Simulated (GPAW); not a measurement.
The system is CsI.

```xyz
2
Lattice="0.0000 3.9051 3.9051 3.9051 0.0000 3.9051 3.9051 3.9051 0.0000" Properties=species:S:1:pos:R:3 pbc="T T T"
Cs    0.0000    0.0000    0.0000
I     3.9051    3.9051    3.9051
```

The cell comes from a database or a generator and needn't be the stable form of this composition.

```yaml
Program: GPAW 26.7.0
Task: relaxation of cell and atoms
Functional: RPBE
Dispersion: D4
Potentials_or_basis: the program's PAW data sets (release 1.2.1) made for this functional
Cutoff: 600 eV
Basis: pw
k_mesh: 6 × 6 × 6
Occupations: fermi-dirac, width 0.05 eV
Spin: no spin polarisation
```

At the start: pressure 0.4 GPa; volume 59.55 Å³/atom.

Problem. How do energy, volume and symmetry change on relaxing?

Solution. Over 3 steps the energy falls by 2.8 meV/atom and the volume is 62.02 Å³/atom (+4.1 %); space group Fm-3m (No. 225, to 0.05 Å).

Step by step:
| step | energy change (eV) | largest force (eV/Å) | pressure (GPa) | volume (Å³) |
| --- | --- | --- | --- | --- |
| 1 | 0.0000 | 0.0000 | 0.36 | 119.10 |
| 2 | -0.0007 | 0.0000 | 0.33 | 119.44 |
| 3 | -0.0057 | 0.0000 | 0.02 | 124.03 |

Final structure:
```cif
data_structure
_symmetry_space_group_name_H-M 'P 1'
_symmetry_Int_Tables_number 1
_cell_length_a 5.5978
_cell_length_b 5.5978
_cell_length_c 5.5978
_cell_angle_alpha 59.999
_cell_angle_beta 59.999
_cell_angle_gamma 59.999
_cell_volume 124.03
loop_
_atom_site_label
_atom_site_type_symbol
_atom_site_fract_x
_atom_site_fract_y
_atom_site_fract_z
_atom_site_occupancy
Cs1 Cs 0.00000 0.00000 0.00000 1
I1 I 0.50000 0.50000 0.50000 1
```

Caveat: the real-space grid changes only in steps as the cell moves.

Cost: the RPBE+D4 cell relaxation behind this (2 atoms in its input) took 77 s on one thread of Arm Neoverse V1. The host was shared with other jobs, which can slow a run.
